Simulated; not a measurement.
Crystal: PbAu2.

```xyz
6
Lattice="0.0000 3.9635 3.9635 3.9635 0.0000 3.9635 3.9635 3.9635 0.0000" Properties=species:S:1:pos:R:3 pbc="T T T"
Pb    5.9452    5.9452    5.9452
Pb    3.9635    3.9635    3.9635
Au    2.9726    0.9909    2.9726
Au    2.9726    2.9726    0.9909
Au    0.9909    2.9726    2.9726
Au    0.9909    0.9909    0.9909
```

Base run:

- Program: an electronic-structure code
- Functional: r2SCAN
- Potentials or basis: built-in PAW
- Cutoff: 500 eV
- Density cutoff: 2000 eV
- k mesh: 5 × 5 × 5
- Occupations: fermi-dirac, width 0.05 eV
- Spin: no spin polarisation

Its results: pressure 4.7 GPa.

The run is repeated on the same cell with these changes: spin from no spin polarisation to spin-orbit coupling, no magnetisation; potential files from those of the base run to others of the same set. What comes out?

Pressure 3.8 GPa.

Caveats: the PAW data sets come from PBE, with cores solved anew for the run's functional, which leaves a small shift of forces and pressure.

Not every run made on this cell is shown here.

Wall times with 6 atoms in the input: r2SCAN band structure, 24 s; r2SCAN band structure with spin-orbit coupling, 3.9 min. They ran on 2 threads of Intel Xeon 6975P-C (Granite Rapids). The times give a sense of scale, and aren't a controlled comparison. The hosts were shared with other jobs. The program was a development build.
